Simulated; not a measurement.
The system is BaZn2As2.

```
Ba As Zn
1.0
    -2.05379    2.05379    6.81097
     2.05379   -2.05379    6.81097
     2.05379    2.05379   -6.81097
Ba As Zn
1 2 2
Direct
  0.00000 0.00000 0.00000
  0.36139 0.36139 0.00000
  0.63861 0.63861 0.00000
  0.25000 0.75000 0.50000
  0.75000 0.25000 0.50000
```

The cell is a database's computed one.

| Item | Value |
| --- | --- |
| Program | unnamed code |
| Task | relaxation of cell and atoms |
| Functional | revPBE |
| Potentials or basis | built-in PAW |
| Cutoff | 420 eV (not typed: the program's choice for these potentials) |
| k mesh | 9 × 9 × 9 |
| Occupations | fermi-dirac, width 0.05 eV |
| Spin | no spin polarisation |

At the start: volume 22.98 Å³/atom.

Question: How do energy, volume and symmetry change on relaxing?

Answer: It ends after 5 steps and the volume is 24.16 Å³/atom (+5.1 %); space group I4/mmm (No. 139, to 0.05 Å).

The path:
| step | energy change (eV) | largest force (eV/Å) | volume (Å³) |
| --- | --- | --- | --- |
| 1 | 0.0000 | 0.4591 | 114.92 |
| 2 | -0.0650 | 0.1177 | 120.03 |
| 3 | -0.0671 | 0.0127 | 120.55 |
| 4 | -0.0671 | 0.0013 | 120.81 |
| 5 | -0.0690 | 0.0009 | 120.81 |

Final structure:
```cif
data_structure
_symmetry_space_group_name_H-M 'P 1'
_symmetry_Int_Tables_number 1
_cell_length_a 7.4925
_cell_length_b 7.4925
_cell_length_c 7.4925
_cell_angle_alpha 147.527
_cell_angle_beta 147.527
_cell_angle_gamma 46.583
_cell_volume 120.81
loop_
_atom_site_label
_atom_site_type_symbol
_atom_site_fract_x
_atom_site_fract_y
_atom_site_fract_z
_atom_site_occupancy
Ba1 Ba 0.00000 0.00000 0.00000 1
As1 As 0.36331 0.36331 0.00000 1
As2 As 0.63669 0.63669 0.00000 1
Zn1 Zn 0.25000 0.75000 0.50000 1
Zn2 Zn 0.75000 0.25000 0.50000 1
```

Caveat: the plane-wave basis is chosen anew once the cell has moved, so the energies of steps on either side of that aren't comparable; the PAW data sets come from PBE, with cores solved anew for the run's functional, which leaves a small shift of forces and pressure.

Timing: the revPBE cell relaxation behind this (5 atoms in its input) took 44 s (wall time) on 2 threads of Intel Xeon Platinum 8488C (Sapphire Rapids), with a peak memory of 0.69 GiB. The command was `dft run input.yaml --threads 2 --pin off --max-ram 5632MiB --backend cpu --events-out ev --progress --plain --runs-dir out`. The host was shared with other jobs. The program was a development build.
